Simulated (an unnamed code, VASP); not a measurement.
**One calculation of TlCl, two programs**

Contents of POSCAR:

```
TlCl
1.0
    0.0000000000      3.2195507644      3.2195507644
    3.2195507644      0.0000000000      3.2195507644
    3.2195507644      3.2195507644      0.0000000000
Tl Cl
1 1
Direct
    0.0000000000      0.0000000000      0.0000000000
    0.5000000000      0.5000000000      0.5000000000
```

Contents of INCAR.step1:

```
PREC = Accurate ; ENCUT = 520
EDIFF = 1E-5 ; ISMEAR = -1
SIGMA = 0.05 ; LREAL = F
LASPH = T ; NELM = 100
ALGO = Normal ; ISIF = 2
LWAVE = T ; LCHARG = F
NBANDS = 17 ; GGA = PE
```

The input INCAR.step2:

```
PREC = Accurate ; ENCUT = 520
EDIFF = 1E-6 ; ISMEAR = -1
SIGMA = 0.05 ; LREAL = F
LASPH = T ; NELM = 100
ALGO = Normal ; ISIF = 2
LWAVE = F ; LCHARG = F
GGA = PE ; LHFCALC = T
HFSCREEN = 0.2 ; AEXX = 0.1
PRECFOCK = Fast ; NBANDS = 17
ISTART = 1
```

File KPOINTS:

```
regular mesh
0
Gamma
  4 4 4
```

File input.yaml:

```yaml
crystal:
  lattice:
    - [0.0, 3.2195507644, 3.2195507644]
    - [3.2195507644, 0.0, 3.2195507644]
    - [3.2195507644, 3.2195507644, 0.0]
  atoms:
    - { symbol: Tl, position: [0.0, 0.0, 0.0] }
    - { symbol: Cl, position: [0.5, 0.5, 0.5] }
hamiltonian:
  xc: { exchange: pbe, correlation: pbe, exx: { coeff: 0.1, omega: 0.2 } }
  pseudopotentials: { kind: paw }
kpoints:
  mp_grid: { grid: [4, 4, 4] }
scf:
  occupations: { method: fermi_dirac, width: 0.05 }
output:
  forces: true
  stress: true
  eigenvalues: true
  write_density: true
  write_potential: true
  elf: true
  volumetric_format: npy
```

The cell comes from a database or a generator and needn't be the stable form of this composition.

Alike in both runs: task single point; functional HSE(alpha, omega); k mesh 4 × 4 × 4; occupations fermi-dirac, width 0.05 eV; no spin polarisation.

```csv
,VASP,unnamed code
version,VASP 6.6.1,unnamed code
potentials or method,"VASP PAW PBE potentials, release 64 (Tl_d, Cl)",unnamed-code PAW
plane-wave cutoff (eV),520,420
valence electrons in the cell,20,20
```

|  | VASP | unnamed code | unnamed code less VASP |
| --- | --- | --- | --- |
| gap on the k mesh at the Fermi level (eV) | 2.73 | 2.72 | -0.007 |
| least direct gap on the mesh (eV) | 2.73 | 2.72 | -0.007 |
| pressure (GPa) | 0.8 | 0.9 | +0.06 |

With one functional, cell and mesh, what is left measures potentials, basis and numerics.

Caveats: the k mesh is coarse (spacing up to 0.42 Å⁻¹), so the values aren't converged, least of all with exact exchange; spin-orbit coupling is left out, which as a rule narrows the gap of such compounds by several tenths of an eV; the PAW data sets were made with another functional, which shifts forces and pressure a little (VASP); the PAW data sets come from PBE, with cores solved anew for the run's functional, which leaves a small shift of forces and pressure (unnamed code); the thresholds are loose for stress (unnamed code). A k mesh can miss the band edges.

How long it took:

- unnamed code: 9.3 s of wall time on 1 NVIDIA H100 GPU, with 2 threads of an AMD EPYC 7R13 (Zen 3).

Each run was timed once on a host shared with other jobs, which can slow it. A time includes anything else that the run computed. The unnamed code was a development build.
